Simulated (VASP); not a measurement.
Runs of VASP 6.6.1 on ZrN. It takes space group P6_3/mmc (No. 194, hexagonal). The conventional cell has a = 3.164 Å, b = 3.164 Å, c = 5.442 Å, α = 90.00°, β = 90.00°, γ = 120.00°. Zr (site symmetry -6m2) has 6 N at 2.28 Å as nearest neighbours. N (site symmetry -3m) has 6 Zr at 2.28 Å as nearest neighbours. The cell comes from a database or a generator and needn't be the stable form of this composition.

```tsv
potentials or basis	k mesh	cutoff (eV)	smearing	gap on the mesh (eV)	pressure (GPa)
VASP PAW PBE potentials, release 64 (Zr_sv, N)	24 × 24 × 12	520	gaussian 0.1 eV	none	(a)
VASP PAW PBE potentials, release 64 (Zr_sv, N)	15 × 15 × 8	700	gaussian 0.1 eV	none	0.0
VASP PAW PBE potentials, release 64 (Zr_sv, N)	15 × 15 × 8	520	gaussian 0.5 eV	none	0.3
VASP PAW PBE potentials, release 64 (Zr_sv, N_h)	15 × 15 × 8	900	gaussian 0.1 eV	none	0.0
```

Alike in all rows: task single point; level PBEsol; no spin polarisation; cell as given.

Estimate the missing entries.

(a) 0.1.

Caveats: the PAW data sets were made with another functional, which shifts forces and pressure a little; the cutoff is under 1.25 times the usual one of these potentials, so pressure, stress and relaxed cells hold a basis-set (Pulay) error (some runs).

A k mesh can miss the band edges, and the runs leave out spin-orbit coupling on Zr.

A gap of «none» marks a metal or a gap under the smearing width.

Run times: 4 timed runs behind this (PBEsol single point; inputs of 4 atoms) took 8.5 to 26 min of wall time each, on one MPI rank of Intel Xeon Platinum 8488C (Sapphire Rapids). Launch command: `mpirun -np 1 vasp_std > vasp.out`. The hosts were shared with other jobs, which can slow a run.
